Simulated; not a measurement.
**SiO$_{2}$: do energies and stresses tell the same story?**

All numbers below come from DFT PBE, scalar-relativistic, plane waves, PAW.

Plane waves to 420 eV, a k mesh through Γ of 6×4×6 on the computed 12-atom cell and Gaussian smearing (0.02 eV); no spin polarisation.

Relaxed cell: C222_1, a = 5.047 Å, b = 8.898 Å, c = 8.404 Å, α = 90.00°, β = 90.00°, γ = 90.00°, 12 atoms in the primitive cell. This form isn't the usual stable structure of the compound.

Energies at zero smearing and pressures from the stress tensor, at volumes with shape and atoms relaxed:
| V (Å³/atom) | E − E(first) (meV/atom) | P (GPa) |
| --- | --- | --- |
| 14.310 | 0.00 | 2.068 |
| 14.782 | -4.85 | 1.266 |
| 15.254 | -7.49 | 0.590 |
| 15.726 | -8.27 | -0.030 |
| 16.198 | -7.33 | -0.602 |

Q: Check P = −dE/dV between neighbouring volumes, and get the bulk modulus from the pressures alone.

A: With 1 eV/Å³ = 160.2 GPa:
```json
{"middle V (Å³/atom)": "14.546", "−ΔE/ΔV (GPa)": "1.646", "mean P (GPa)": "1.667"}
{"middle V (Å³/atom)": "15.018", "−ΔE/ΔV (GPa)": "0.899", "mean P (GPa)": "0.928"}
{"middle V (Å³/atom)": "15.490", "−ΔE/ΔV (GPa)": "0.265", "mean P (GPa)": "0.280"}
{"middle V (Å³/atom)": "15.962", "−ΔE/ΔV (GPa)": "-0.320", "mean P (GPa)": "-0.316"}
```

The two differ by 0.029 GPa at most. The mean of two end pressures misses the average over a step by about ΔV² P″/12, up to 0.015 GPa here; with that taken off 0.023 GPa remains. Around V = 15.726 Å³/atom, the two neighbours give B = −V ΔP/ΔV = 15.726 × 1.193 / 0.944 = 19.9 GPa, against B0 = 19.2 GPa from the Birch–Murnaghan fit of the energies.

3 further runs of this set didn't finish or converge.

Wall times with 12 atoms in the input, where recorded: PBE fixed-volume relaxation (4 runs), 80 to 92 s each on 2 threads of Intel Xeon at 2.6 GHz (Ice Lake); PBE single point, 1.8 min on 2 threads of Intel Xeon at 2.6 GHz (Ice Lake); PBE cell relaxation, 8.7 min on 2 threads of Arm Neoverse V2. Launch command: `dft run input.yaml --threads 2 --pin off --max-ram 5120MiB --backend cpu --events-out ev --progress --plain --runs-dir out`. This isn't a like-for-like benchmark. The hosts were shared, and the program was a development build.
